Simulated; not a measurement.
# Te on a S site in WS₂

These are results of DFT PBE+D3(BJ), scalar-relativistic, plane waves, PAW, not measurements. Run with 420 eV cutoff, 2×2×2 k-mesh, Gaussian smearing of 0.01 eV, collinear spin in charge +1, -1 alone.

Host crystal, relaxed:

```cif
data_structure
_symmetry_space_group_name_H-M 'P 1'
_symmetry_Int_Tables_number 1
_cell_length_a 3.1597
_cell_length_b 3.1597
_cell_length_c 16.9395
_cell_angle_alpha 90.000
_cell_angle_beta 90.000
_cell_angle_gamma 120.000
_cell_volume 146.46
loop_
_atom_site_label
_atom_site_type_symbol
_atom_site_fract_x
_atom_site_fract_y
_atom_site_fract_z
_atom_site_occupancy
W1 W 0.33333 0.66667 0.00000 1
S1 S 0.66667 0.33333 0.90696 1
S2 S 0.66667 0.33333 0.09304 1
```

Supercell of 48 atoms, rows in host cell vectors: 0 -4 0; 4 4 0; 0 0 1. Atoms relax at the host's cell, keeping the symmetry that the supercell leaves at the site. The cell is small, so energies carry finite-size errors of tenths of an eV. The host's Kohn–Sham gap is 1.92 eV.

Spin-orbit coupling is left out, which matters for the bands and energies of heavy elements.

Defect: Te on a S site, charge 0.

Command:

```bash
dft run input.yaml --threads 4 --pin off --max-ram 10240MiB --backend cpu --events-out ev --progress --plain --runs-dir out
```

The input:

```yaml
crystal:
  lattice:
    - [6.3194333884, -10.9455797038, 0.0]
    - [6.3194333884, 10.9455797038, 0.0]
    - [0.0, 0.0, 16.939467192]
  atoms:
    - { symbol: W, position: [0.6666666667, 0.0833333333, 0.0] }
    - { symbol: W, position: [0.4166666667, 0.0833333333, 0.0] }
    - { symbol: W, position: [0.1666666667, 0.0833333333, 0.0] }
    - { symbol: W, position: [0.9166666667, 0.0833333333, 0.0] }
    - { symbol: W, position: [0.6666666667, 0.3333333333, 0.0] }
    - { symbol: W, position: [0.4166666667, 0.3333333333, 0.0] }
    - { symbol: W, position: [0.1666666667, 0.3333333333, 0.0] }
    - { symbol: W, position: [0.9166666667, 0.3333333333, 0.0] }
    - { symbol: W, position: [0.6666666667, 0.5833333333, 0.0] }
    - { symbol: W, position: [0.4166666667, 0.5833333333, 0.0] }
    - { symbol: W, position: [0.1666666667, 0.5833333333, 0.0] }
    - { symbol: W, position: [0.9166666667, 0.5833333333, 0.0] }
    - { symbol: W, position: [0.6666666667, 0.8333333333, 0.0] }
    - { symbol: W, position: [0.4166666667, 0.8333333333, 0.0] }
    - { symbol: W, position: [0.1666666667, 0.8333333333, 0.0] }
    - { symbol: W, position: [0.9166666667, 0.8333333333, 0.0] }
    - { symbol: Te, position: [0.8333333333, 0.1666666667, 0.9069626205] }
    - { symbol: S, position: [0.5833333333, 0.1666666667, 0.9069626205] }
    - { symbol: S, position: [0.3333333333, 0.1666666667, 0.9069626205] }
    - { symbol: S, position: [0.0833333333, 0.1666666667, 0.9069626205] }
    - { symbol: S, position: [0.8333333333, 0.4166666667, 0.9069626205] }
    - { symbol: S, position: [0.5833333333, 0.4166666667, 0.9069626205] }
    - { symbol: S, position: [0.3333333333, 0.4166666667, 0.9069626205] }
    - { symbol: S, position: [0.0833333333, 0.4166666667, 0.9069626205] }
    - { symbol: S, position: [0.8333333333, 0.6666666667, 0.9069626205] }
    - { symbol: S, position: [0.5833333333, 0.6666666667, 0.9069626205] }
    - { symbol: S, position: [0.3333333333, 0.6666666667, 0.9069626205] }
    - { symbol: S, position: [0.0833333333, 0.6666666667, 0.9069626205] }
    - { symbol: S, position: [0.8333333333, 0.9166666667, 0.9069626205] }
    - { symbol: S, position: [0.5833333333, 0.9166666667, 0.9069626205] }
    - { symbol: S, position: [0.3333333333, 0.9166666667, 0.9069626205] }
    - { symbol: S, position: [0.0833333333, 0.9166666667, 0.9069626205] }
    - { symbol: S, position: [0.8333333333, 0.1666666667, 0.0930373795] }
    - { symbol: S, position: [0.5833333333, 0.1666666667, 0.0930373795] }
    - { symbol: S, position: [0.3333333333, 0.1666666667, 0.0930373795] }
    - { symbol: S, position: [0.0833333333, 0.1666666667, 0.0930373795] }
    - { symbol: S, position: [0.8333333333, 0.4166666667, 0.0930373795] }
    - { symbol: S, position: [0.5833333333, 0.4166666667, 0.0930373795] }
    - { symbol: S, position: [0.3333333333, 0.4166666667, 0.0930373795] }
    - { symbol: S, position: [0.0833333333, 0.4166666667, 0.0930373795] }
    - { symbol: S, position: [0.8333333333, 0.6666666667, 0.0930373795] }
    - { symbol: S, position: [0.5833333333, 0.6666666667, 0.0930373795] }
    - { symbol: S, position: [0.3333333333, 0.6666666667, 0.0930373795] }
    - { symbol: S, position: [0.0833333333, 0.6666666667, 0.0930373795] }
    - { symbol: S, position: [0.8333333333, 0.9166666667, 0.0930373795] }
    - { symbol: S, position: [0.5833333333, 0.9166666667, 0.0930373795] }
    - { symbol: S, position: [0.3333333333, 0.9166666667, 0.0930373795] }
    - { symbol: S, position: [0.0833333333, 0.9166666667, 0.0930373795] }
  host:
    lattice:
      - [3.1597166942, 0.0, 0.0]
      - [-1.5798583471, 2.7363949259, 0.0]
      - [0.0, 0.0, 16.939467192]
    atoms:
      - { symbol: W, position: [0.3333333333, 0.6666666667, 0.0] }
      - { symbol: S, position: [0.6666666667, 0.3333333333, 0.9069626205] }
      - { symbol: S, position: [0.6666666667, 0.3333333333, 0.0930373795] }
basis:
  ecutwfc: 420
  xc_grid: 2
kpoints:
  mp_grid: { grid: [2, 2, 2], shift: [0.0, 0.0, 0.0] }
hamiltonian:
  xc: pbe
  dispersion: d3bj
scf:
  occupations: { method: gaussian, width: 0.01 }
output:
  forces: true
  stress: false
  eigenvalues: true
  charged_corrections:
    defect_position: [0.83333333, 0.16666667, 0.90696262]
    epsilon: [[5.6101, 0.0, 0.0], [0.0, 5.6101, 0.0], [0.0, 0.0, 1.4325]]
relax:
  adjacent_minimum: "off"
  f_tol: 0.025
  max_steps: 45
```

From the output:

```
Warning: RAYON_NUM_THREADS=4 ignored (pool sized by the plan → 4); use --threads N
Crystal: 48 atoms, lattice volume = 2343.401 Å³
Basis set: ecut = 420 eV, 45813 PW (Γ), exchange–correlation on 180×180×240 points (8 copies of the dense FFT grid, shifted against one another)
Bands: 261, of which v1, the nominal top of the filled ones, is band 213 counted from 1 (212 counted from 0)
Symmetry: 6 space group operations
Space group: P3m1 (ITA 156), of the structure as read, at distance tolerance 1.3e-4 Å
k-points: 4 of 8
relax step   1: F+E_penalty+E_count = -201152.61456835 eV  Δ(F+E_penalty+E_count) = +0.000e0 eV  max|allowed force component| = 1.017e1 eV/Å  Δτ_max = 0.0000 Å
relax step   2: F+E_penalty+E_count = -201154.26478476 eV  Δ(F+E_penalty+E_count) = -1.650e0 eV  max|allowed force component| = 2.461e0 eV/Å  Δτ_max = 0.1949 Å
relax step   3: F+E_penalty+E_count = -201154.49904879 eV  Δ(F+E_penalty+E_count) = -2.343e-1 eV  max|allowed force component| = 1.193e0 eV/Å  Δτ_max = 0.2000 Å
relax step   4: F+E_penalty+E_count = -201154.55637770 eV  Δ(F+E_penalty+E_count) = -5.733e-2 eV  max|allowed force component| = 5.886e-1 eV/Å  Δτ_max = 0.0928 Å
relax step   5: F+E_penalty+E_count = -201154.57223626 eV  Δ(F+E_penalty+E_count) = -1.586e-2 eV  max|allowed force component| = 2.533e-2 eV/Å  Δτ_max = 0.0382 Å
relax step   6: F+E_penalty+E_count = -201154.57224107 eV  Δ(F+E_penalty+E_count) = -4.807e-6 eV  max|allowed force component| = 2.510e-2 eV/Å  Δτ_max = 0.0000 Å
relax step   7: F+E_penalty+E_count = -201154.57266490 eV  Δ(F+E_penalty+E_count) = -4.238e-4 eV  max|allowed force component| = 6.505e-3 eV/Å  Δτ_max = 0.0029 Å
SCF converged after 7 iterations
Free energy (F): -201154.572665 eV
E sigma→0 (E₀):  -201154.572665 eV
Fermi energy:    1.499665 eV
```

The relaxation gained 1.96 eV in 7 steps. The run took 3.5 min on 4 threads of Intel(R) Xeon(R) 6975P-C (Granite Rapids), with other jobs on the host, peak memory 7 GiB.